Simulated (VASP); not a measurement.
# ZrRu (Pm-3m) in VASP: notebook, part 2 of 2

VASP 6.6.1.

## 4. Single point, PBE+D3(BJ)

File INCAR:

```
SYSTEM = ZrRu
PREC     = Accurate       ! precision mode
ENCUT    = 520            ! plane-wave cutoff, eV
EDIFF    = 1E-7           ! SCF threshold, eV
ISMEAR   = 0              ! smearing method
SIGMA    = 0.1            ! smearing width, eV
LREAL    = .False.        ! projectors in reciprocal space
LASPH    = .True.         ! aspherical terms in the spheres
NELM     = 100            ! most SCF steps
ALGO     = Fast           ! electronic algorithm
ISIF     = 2              ! what is computed and relaxed
LWAVE    = .False.        ! write WAVECAR
LCHARG   = .True.         ! write CHGCAR
GGA      = PE             ! functional
IVDW     = 12             ! dispersion correction
LELF     = .True.         ! ELF
LVHAR    = .True.       
NBANDS   = 20             ! bands
```

File KPOINTS:

```
regular mesh
0
Gamma
  4 4 4
  0 0 0
```

File POSCAR:

```
ZrRu
1.0
    3.2500000000      0.0000000000      0.0000000000
    0.0000000000      3.2500000000      0.0000000000
    0.0000000000      0.0000000000      3.2500000000
Zr Ru
1 1
Direct
    0.5000000000      0.5000000000      0.5000000000
    0.0000000000      0.0000000000      0.0000000000
```

Potentials or basis: VASP PAW PBE potentials, release 64 (Zr_sv, Ru_pv).

Started as:

```sh
$ cat potpaw_PBE.64/Zr_sv/POTCAR potpaw_PBE.64/Ru_pv/POTCAR > POTCAR
$ mpirun -np 1 vasp_std > vasp.out
```

OUTCAR:

```text
SYSTEM = ZrRu
   PREC = Accurate
   ENCUT = 520
   EDIFF = 1E-7
   ISMEAR = 0
   LREAL = .False.
   LASPH = .True.
   NELM = 100
   ISIF = 2
   GGA = PE
   IVDW = 12
 IVDW          = 12

 ion  position               nearest neighbor table
   1  0.500  0.500  0.500-   2 2.81   2 2.81   2 2.81   2 2.81   2 2.81   2 2.81   2 2.81   2 2.81

   2  0.000  0.000  0.000-   1 2.81   1 2.81   1 2.81   1 2.81   1 2.81   1 2.81   1 2.81   1 2.81

  LATTYP: Found a simple cubic cell.
 ALAT       =     3.2500000000

  Lattice vectors:

 A1 = (   3.2500000000,   0.0000000000,   0.0000000000)
 A2 = (   0.0000000000,   3.2500000000,   0.0000000000)
 A3 = (   0.0000000000,   0.0000000000,   3.2500000000)

Analysis of symmetry for initial positions (statically):
=====================================================================
 Subroutine PRICEL returns:
 Original cell was already a primitive cell.

 Routine SETGRP: Setting up the symmetry group for a
 simple cubic supercell.

 Subroutine GETGRP returns: Found 48 space group operations
 (whereof 48 operations were pure point group operations)
 out of a pool of 48 trial point group operations.

The static configuration has the point symmetry O_h .

Analysis of symmetry for dynamics (positions and initial velocities):
=====================================================================
 Subroutine PRICEL returns:
 Original cell was already a primitive cell.

 Routine SETGRP: Setting up the symmetry group for a
 simple cubic supercell.

 Subroutine GETGRP returns: Found 48 space group operations
 (whereof 48 operations were pure point group operations)
 out of a pool of 48 trial point group operations.

The dynamic configuration has the point symmetry O_h .

 Subroutine INISYM returns: Found 48 space group operations
 (whereof 48 operations are pure point group operations),
 and found     1 'primitive' translations

----------------------------------------------------------------------------------------

                                     Primitive cell

  volume of cell :      34.3281

  direct lattice vectors                    reciprocal lattice vectors
     3.250000000  0.000000000  0.000000000     0.307692308  0.000000000  0.000000000
     0.000000000  3.250000000  0.000000000     0.000000000  0.307692308  0.000000000
     0.000000000  0.000000000  3.250000000     0.000000000  0.000000000  0.307692308

  length of vectors
     3.250000000  3.250000000  3.250000000     0.307692308  0.307692308  0.307692308

  position of ions in fractional coordinates (direct lattice)
     0.500000000  0.500000000  0.500000000
     0.000000000  0.000000000  0.000000000

  ion indices of the primitive-cell ions
   primitive index   ion index
                 1           1
                 2           2

----------------------------------------------------------------------------------------

 KPOINTS: regular mesh

Automatic generation of k-mesh.
 Grid dimensions read from file:
 generate k-points for:    4    4    4

 Generating k-lattice:

  Cartesian coordinates                     Fractional coordinates (reciprocal lattice)
     0.076923077  0.000000000  0.000000000     0.250000000  0.000000000  0.000000000
     0.000000000  0.076923077  0.000000000     0.000000000  0.250000000  0.000000000
     0.000000000  0.000000000  0.076923077     0.000000000  0.000000000  0.250000000

  Length of vectors
     0.076923077  0.076923077  0.076923077

  Shift w.r.t. Gamma in fractional coordinates (k-lattice)
     0.000000000  0.000000000  0.000000000

 Subroutine IBZKPT returns following result:
 ===========================================

 Found     10 irreducible k-points:

 Following reciprocal coordinates:
            Coordinates               Weight
  0.000000  0.000000  0.000000      1.000000
  0.250000  0.000000  0.000000      6.000000
  0.500000  0.000000  0.000000      3.000000
  0.250000  0.250000  0.000000     12.000000
  0.500000  0.250000  0.000000     12.000000
  0.500000  0.500000  0.000000      3.000000
  0.250000  0.250000  0.250000      8.000000
  0.500000  0.250000  0.250000     12.000000
  0.500000  0.500000  0.250000      6.000000
  0.500000  0.500000  0.500000      1.000000
   k-points           NKPTS =     10   k-points in BZ     NKDIM =     10   number of bands    NBANDS=     20
   number of dos      NEDOS =    301   number of ions     NIONS =      2
   total plane-waves  NPLWV =  13824
   dimension x,y,z NGX =    24 NGY =   24 NGZ =   24
   dimension x,y,z NGXF=    48 NGYF=   48 NGZF=   48
   ions per type =               1   1
   NGX,Y,Z   is equivalent  to a cutoff of  12.28, 12.28, 12.28 a.u.
   NGXF,Y,Z  is equivalent  to a cutoff of  24.55, 24.55, 24.55 a.u.
 SYSTEM =  ZrRu
   PREC   = accura    normal or accurate (medium, high low for compatibility)
   ISTART =      0    job   : 0-new  1-cont  2-samecut
   ICHARG =      2    charge: 1-file 2-atom 10-const
   ISPIN  =      1    spin polarized calculation?
   LNONCOLLINEAR =      F non collinear calculations
   LSORBIT =      F    spin-orbit coupling
   LASPH  =      T    aspherical Exc in radial PAW
   ENCUT  =  520.0 eV  38.22 Ry    6.18 a.u.   6.04  6.04  6.04*2*pi/ulx,y,z
   NELM   =    100;   NELMIN=  2; NELMDL= -5     # of ELM steps
   EDIFF  = 0.1E-06   stopping-criterion for ELM
   LREAL  =      F    real-space projection
   EDIFFG = 0.1E-05   stopping-criterion for IOM
   NSW    =      0    number of steps for IOM
   IBRION =     -1    ionic relax: 0-MD 1-quasi-New 2-CG
   NFREE  =      0    steps in history (QN), initial steepest desc. (CG)
   ISIF   =      2    stress and relaxation
   ISYM   =      2    0-nonsym 1-usesym 2-fastsym
   POTIM  = 0.5000    time-step for ionic-motion
   TEBEG  =    0.0;   TEEND  =   0.0 temperature during run
   PSTRESS=    0.0 pullay stress
   NELECT =      26.0000    total number of electrons
   NUPDOWN=      -1.0000    fix difference up-down
   EMIN   =  10.00;   EMAX   =-10.00  energy-range for DOS
   EFERMI =   0.00;   METHOD = LEGACY
   ISMEAR =     0;   SIGMA  =   0.10  broadening in eV -4-tet -1-fermi 0-gaus
   EFERMI_NEDOS =   21; number of points for ismear=-14 and -15
   IALGO  =     68    algorithm
   IMIX   =      4    mixing-type and parameters
     AMIX     =   0.40;   BMIX     =  1.00
     AMIX_MAG =   1.60;   BMIX_MAG =  1.00
  volume/ion in A,a.u.               =      17.16       115.83
  Fermi-wavevector in a.u.,A,eV,Ry     =   1.492276  2.819993 30.298660  2.226889
  Thomas-Fermi vector in A             =   2.604825
   LORBIT       =      0    0 simple, 1 ext, 2 COOP (PROOUT), +10 PAW based schemes
   GGA     = PE    functional components
   LHFCALC =     F    Hartree Fock is set to
   AEXX    =    0.0000 exact exchange contribution
   IVDW    =    12    specifies the selected vdW correction
   LEPSILON=     F    determine dielectric tensor
   LRPA    =     F    only Hartree local field effects (RPA)
 non-spin polarized calculation
 RMM-DIIS sequential band-by-band and
 Gauss-broadening in eV      SIGMA  =   0.10
  energy-cutoff  :      520.00
  volume of cell :       34.33
 maximum number of plane-waves:       952
   NGX = 13   NGY = 13   NGZ = 13

 number of electron      26.0000008 magnetization

 Free energy of the ion-electron system (eV)
  ---------------------------------------------------
  ext. energy  EPLUGINS =         0.00000000
  ---------------------------------------------------
  free energy    TOTEN  =       -18.90605369 eV

  energy without entropy =      -18.89834627  energy(sigma->0) =      -18.90219998

 E-fermi :  11.2297     XC(G=0): -12.6358

 val. band max:       10.9891818014   @ k =   0.5000   0.5000   0.2500
 cond. band min:      11.2429509913   @ k =   0.5000   0.5000   0.0000
 fundamental gap:      0.2537691899
 Fermi energy:        11.2297025114

 k-point     1 :       0.0000    0.0000    0.0000
  band No.  band energies     occupation
      1     -37.4638      2.00000
      2     -31.3916      2.00000
      3     -31.3916      2.00000
      4     -31.3916      2.00000
      5     -15.2940      2.00000
      6     -15.2940      2.00000
[... 12 lines left out ...]
     19      19.8494      0.00000
     20      19.8494      0.00000
[... 185 lines left out ...]
 k-point    10 :       0.5000    0.5000    0.5000
  band No.  band energies     occupation
      1     -37.3412      2.00000
      2     -31.4545      2.00000
      3     -31.4545      2.00000
      4     -31.4545      2.00000
      5     -15.6973      2.00000
      6     -15.6973      2.00000
[... 12 lines left out ...]
     19      21.2713      0.00000
     20      21.2713      0.00000

------------------------ aborting loop because EDIFF is reached ----------------------------------------

 Edisp (eV)   -1.19562

 E8    (eV) :    -0.5831

  FORCE on cell =-STRESS in cart. coord.  units (eV):
  Direction    XX          YY          ZZ          XY          YZ          ZX
  --------------------------------------------------------------------------------------
  -------------------------------------------------------------------------------------
  Total      -0.17341    -0.17341    -0.17341     0.00000    -0.00000     0.00000
  in kB      -8.09334    -8.09334    -8.09334     0.00000    -0.00000     0.00000
  external pressure =       -8.09 kB  Pullay stress =        0.00 kB

 VOLUME and BASIS-vectors are now :
 -----------------------------------------------------------------------------
  energy-cutoff  :      520.00
  volume of cell :       34.33
      direct lattice vectors                 reciprocal lattice vectors
     3.250000000  0.000000000  0.000000000     0.307692308  0.000000000  0.000000000
     0.000000000  3.250000000  0.000000000     0.000000000  0.307692308  0.000000000
     0.000000000  0.000000000  3.250000000     0.000000000  0.000000000  0.307692308

 POSITION                                       TOTAL-FORCE (eV/Angst)
 -----------------------------------------------------------------------------------
      1.62500      1.62500      1.62500         0.000000      0.000000      0.000000
      0.00000      0.00000      0.00000         0.000000      0.000000      0.000000
 -----------------------------------------------------------------------------------
    total drift:                                0.000000      0.000000     -0.000000

  FREE ENERGIE OF THE ION-ELECTRON SYSTEM (eV)
  ---------------------------------------------------
  free  energy   TOTEN  =       -20.1016738666 eV

  energy  without entropy=      -20.0939664440  energy(sigma->0) =      -20.09782016
```

Run time: 7 s. Hardware: 1 thread of Intel Xeon Platinum 8488C (Sapphire Rapids), shared host; peak memory 0.14 GiB.

Results:

| Item | Value |
| --- | --- |
| Free energy | -20.1017 eV |
| Pressure | -0.8 GPa |
| Band gap on the k mesh | none (metal or under the smearing width) |
| Dispersion energy per atom | -0.598 eV |

Caveat: the k mesh is coarse (spacing up to 0.48 Å⁻¹), so the values aren't converged; pairwise dispersion overbinds metals, which lowers pressure and volume.

## 5. The runs side by side

| level | spin | gap on the mesh (eV) | pressure (GPa) |
| --- | --- | --- | --- |
| PBE | off | none | 5.0 |
| PBE | collinear, twin_end start | none | 5.0 |
| PBE+D3(BJ) | off | none | -0.8 |

Alike in all rows: task single point; potentials or basis VASP PAW PBE potentials, release 64 (Zr_sv, Ru_pv); cell as given; k mesh 4 × 4 × 4; cutoff (eV) 520; smearing gaussian 0.1 eV; the mesh is coarse, so values aren't converged.

Caveats: all runs use coarse meshes; pairwise dispersion overbinds metals, which lowers pressure and volume (some runs).

Absolute energies hang on the potentials; compare differences alone.
